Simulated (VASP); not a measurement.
The system is NaFeO2.

```xyz
4
Lattice="1.5090 0.8712 5.3371 -1.5090 0.8712 5.3371 0.0000 -1.7424 5.3371" Properties=species:S:1:pos:R:3 pbc="T T T"
Fe    0.0000    0.0000    8.0056
Na    0.0000    0.0000    0.0000
O     0.0000    0.0000    3.7604
O     0.0000    0.0000   12.2508
```

The cell is a database's computed one.

Base run:

```yaml
Program: VASP 6.6.1
Functional: PBEsol
Potentials_or_basis: VASP PAW PBE potentials, release 64 (Fe, Na_pv, O)
Cutoff: 520 eV
k_mesh: 7 × 7 × 7
Occupations: fermi-dirac, width 0.05 eV
Spin: collinear spin, ferromagnetic start
Starting_moments: "[3.0, 0.0, 0.0, 0.0] μB"
```

Its results: net moment 4.66 μB per cell.

Q: The run is repeated on the same cell with these changes: functional from PBEsol to r2SCAN. What comes out?

A: Net moment 5.00 μB per cell; site moments Fe +4.12; Na +0.01; O +0.35 μB.

Caveats: a cell with one magnetic atom can't hold antiferromagnetic order, which such compounds often take.

Wall times with 4 atoms in the input: PBEsol band structure, 5.4 min; r2SCAN band structure, 24 min. They ran on one MPI rank of Intel Xeon Platinum 8559C (Emerald Rapids). Launch command: `mpirun -np 1 vasp_std > vasp.out`. This isn't a like-for-like benchmark. The hosts were shared, so the times are rough.
